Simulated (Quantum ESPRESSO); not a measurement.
A run of Quantum ESPRESSO 7.5:

pw.in

```
&CONTROL
  calculation = 'md'
  prefix = 'pwscf'
  outdir = './tmp'
  pseudo_dir = './pseudo'
  tprnfor = .true.
  disk_io = 'low'
  verbosity = 'high'
  nstep = 20
  dt = 40
/
&SYSTEM
  ibrav = 0
  nat = 2
  ntyp = 2
  ecutwfc = 36
  ecutrho = 216
  nbnd = 19
  occupations = 'smearing'
  smearing = 'mp'
  degauss = 0.01469973
  nspin = 2
  starting_magnetization(1) = 0.2143
  starting_magnetization(2) = 0
  vdw_corr = 'grimme-d3'
  dftd3_version = 3
  nosym = .true.
/
&ELECTRONS
  conv_thr = 1d-08
  electron_maxstep = 120
  mixing_beta = 0.3
  mixing_mode = 'local-TF'
  mixing_ndim = 16
/
&IONS
  ion_temperature = 'svr'
  tempw = 300
  nraise = 5
  pot_extrapolation = 'second_order'
  wfc_extrapolation = 'second_order'
/
ATOMIC_SPECIES
Cr    51.9961 Cr.GGA_PBE-JTH.UPF
Te   127.6000 Te.GGA_PBE-JTH.UPF
CELL_PARAMETERS bohr
   0.2808193114    5.1477381941    5.4028095902
   5.1440617130    0.5904535448    5.0931753569
   5.8536145287    5.5476567764   -0.1190992898
ATOMIC_POSITIONS bohr
Cr     5.7269375447   10.1940227490    5.4042252429
Te     6.0467440720    6.1442964791    5.0679278862
K_POINTS automatic
4 4 4 0 0 0
HUBBARD {ortho-atomic}
U Cr-3d 6.0
```

Potentials or basis: JTH 2.0 PBE.

Run with:

```console
$ OMP_NUM_THREADS=1 pw.x -in pw.in > pw.out
```

Hardware: 1 thread of Intel(R) Xeon(R) 6975P-C (Granite Rapids) (shared host).

Problem. How long does it take, and how much memory?

Solution. It took 6.8 min on 1 thread of Intel(R) Xeon(R) 6975P-C (Granite Rapids), with other jobs on the host, peak memory 0.15 GiB. Counts: scf iterations 199, k pools 1, bands 19, ion steps 20, k points 36, g dense 15267.
